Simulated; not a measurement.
Write the native input for the program that does the following.

```
Task                : band structure
Functional          : PBEsol
Potentials or basis : all-electron LAPW, scalar-relativistic
Cutoff              : 176 eV (chosen from the basis error)
Basis error allowed : 0.001 eV/atom
k mesh              : 8 × 8 × 7
Occupations         : fermi-dirac, width 0.05 eV
Spin                : no spin polarisation
```

YTe:

```
CELL_PARAMETERS angstrom
4.10909 0.00000 0.00000
-2.05455 3.55858 0.00000
0.00000 0.00000 4.06167
ATOMIC_POSITIONS crystal
Te 0.33333 0.66667 0.50000
Y 0.00000 0.00000 0.00000
```

The cell comes from a database or a generator and needn't be the stable form of this composition.

One way to write it, as run:

input.yaml

```yaml
crystal:
  lattice:
    - [4.1090938522, 0.0, 0.0]
    - [-2.0545469261, 3.5585796626, 0.0]
    - [0.0, 0.0, 4.06166601]
  atoms:
    - { symbol: Te, position: [0.3333333333, 0.6666666667, 0.5] }
    - { symbol: "Y", position: [0.0, 0.0, 0.0] }
kpoints:
  mp_grid: { grid: [8, 8, 7] }
  band_path:
    path:
      - [0.0, 0.0, 0.0]
      - [0.5, 0.0, 0.0]
      - [0.3333333333, 0.3333333333, 0.0]
      - [0.0, 0.0, 0.0]
      - [0.0, 0.0, 0.5]
      - [0.5, 0.0, 0.5]
      - [0.3333333333, 0.3333333333, 0.5]
      - [0.0, 0.0, 0.5]
    npoints: 12
scf:
  occupations: { method: fermi_dirac, width: 0.05 }
hamiltonian:
  xc: pbesol
  pseudopotentials: { kind: all_electron, lapw: { basis_error: 0.001 } }
output:
  forces: true
  stress: true
  eigenvalues: true
```

Potentials or basis: all-electron LAPW, scalar-relativistic.

Command:

```sh
$ dft run input.yaml --threads 1 --pin off --max-ram 3072MiB --backend cpu --events-out ev --progress --plain --runs-dir out
```

It gave:

```json
{
 "Pressure": "-2.8 GPa",
 "Band gap along the path": "none (metal or under the smearing width)"
}
```

Caveat: spin-orbit coupling is left out, which moves the levels of the heavy elements.

It took 27 s on 1 thread of Arm Neoverse V2 (shared host), peak memory 0.29 GiB.
